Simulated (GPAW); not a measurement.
Runs of GPAW 26.7.0 on Hf. Symmetry: P6_3/mmc, No. 194, hexagonal system. The conventional cell has a = 3.197 Å, b = 3.197 Å, c = 5.058 Å, α = 90.00°, β = 90.00°, γ = 120.00°. Hf (site symmetry -6m2) has 12 Hf at 3.13 to 3.20 Å as nearest neighbours. 

```tsv
task	level	potentials or basis	spin	cell	k mesh	optimizer	fmax	max steps	target pressure	convergence	gap on the mesh (eV)	pressure (GPa)	relaxed volume (Å³/atom)
relaxation of cell and atoms	revPBE+D3(BJ)	the program's PAW data sets (release 1.2.1) made for this functional, pw	off	relaxed to -1 GPa	10 × 10 × 5	LBFGS	0.02 eV/Å	100	-1 GPa	density=1e-05 forces=0.0001	none	-1.0	-
band structure	PBEsol	PAW data sets generated in the run's folder for this functional, pw	SOC, no magnetisation	as given	7 × 7 × 4	-	-	-	-	-	-	-3.2	-
band structure	PBEsol	PAW data sets generated in the run's folder for this functional, pw	off	as given	10 × 10 × 5	-	-	-	-	-	-	(a)	-
relaxation of cell and atoms	LDA	the program's PAW data sets (release 1.2.1) made for this functional, pw	off	relaxed	10 × 10 × 5	FIRE	0.02 eV/Å	60	-	density=1e-05 forces=0.0001	none	0.0	20.88
relaxation of cell and atoms	PBEsol	PAW data sets generated in the run's folder for this functional, pw	off	relaxed	10 × 10 × 5	BFGS	0.02 eV/Å	60	-	density=1e-05 forces=0.0001	none	0.1	21.65
```

Alike in all rows: cutoff (eV) 600; smearing fermi-dirac 0.05 eV.

Q: Estimate the missing entries.

A: (a) -3.5.

Caveats: the real-space grid changes only in steps as the cell moves (some runs); pairwise dispersion overbinds metals, which lowers pressure and volume (some runs); spin-orbit coupling was added after a scalar SCF, so levels and gaps hold it while energy, forces, pressure and moments don't (some runs); this program's spin-orbit splittings come out too wide for heavy elements (some runs); spin-orbit coupling is left out, which moves the levels of the heavy elements (some runs).

A k mesh can miss the band edges, and rows without SOC leave out spin-orbit coupling on Hf.

A gap of «none» marks a metal or a gap under the smearing width.

Wall-clock times with 2 atoms in the input: PBEsol band structure (2 runs), 56 to 57 s each; revPBE+D3(BJ) cell relaxation, 86 s; PBEsol cell relaxation, 98 s; LDA cell relaxation, 4.3 min. They ran on one thread of Arm Neoverse V1. Each time covers all that its run computed. The hosts were shared with other jobs.
